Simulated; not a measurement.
InRh under changes of volume

One of the cells (16.323 Å³/atom); the others are scaled copies at fixed shape and fractional positions:

```
CELL_PARAMETERS angstrom
3.19600 0.00000 0.00000
0.00000 3.19600 0.00000
0.00000 0.00000 3.19600
ATOMIC_POSITIONS crystal
In 0.50000 0.50000 0.50000
Rh 0.00000 0.00000 0.00000
```

* Program: an electronic-structure code
* Functional: HSE06
* Potentials or basis: built-in PAW
* Cutoff: 420 eV (not typed: the program's choice for these potentials)
* k mesh: 6 × 6 × 6
* Occupations: fermi-dirac, width 0.05 eV
* Spin: no spin polarisation

| volume (Å³/atom) | energy over the lowest point (meV/atom) | pressure (GPa) |
| --- | --- | --- |
| 15.343 | ? | ? |
| 15.670 | 15.70 | 7.9 |
| 15.996 | 3.86 | 3.8 |
| 16.323 | 0.00 | 0.1 |
| 16.649 | 3.27 | -3.2 |
| 16.976 | 12.77 | -6.1 |
| 17.302 | 27.86 | -8.6 |

Question: What does the run at 15.343 Å³/atom give?

Answer: Energy over the lowest point 36.55 meV/atom; pressure 12.6 GPa.

Worked out: A Birch-Murnaghan fit of order 3 (a polynomial in V^(-2/3)) to the other rows has its minimum at 16.33 Å³/atom with B0 = V·E''(V) = 173 GPa and B' = 5.1. It gives 36.63 meV/atom at 15.343 Å³/atom, against the run's 36.55, and -dE/dV = 12.7 GPa, against 12.6.

Energies are extrapolated to zero smearing.

Caveats: the PAW data sets come from PBE, with cores solved anew for the run's functional, which leaves a small shift of forces and pressure; the thresholds are loose for stress.

Run times: 7 timed runs behind this (HSE06 single point; inputs of 2 atoms) took 21 to 28 s of wall time each (median 24 s), on one NVIDIA H100 GPU, with 2 threads of AMD EPYC 7R13 (Zen 3). The hosts were shared, so the times are rough. The program was a development build.
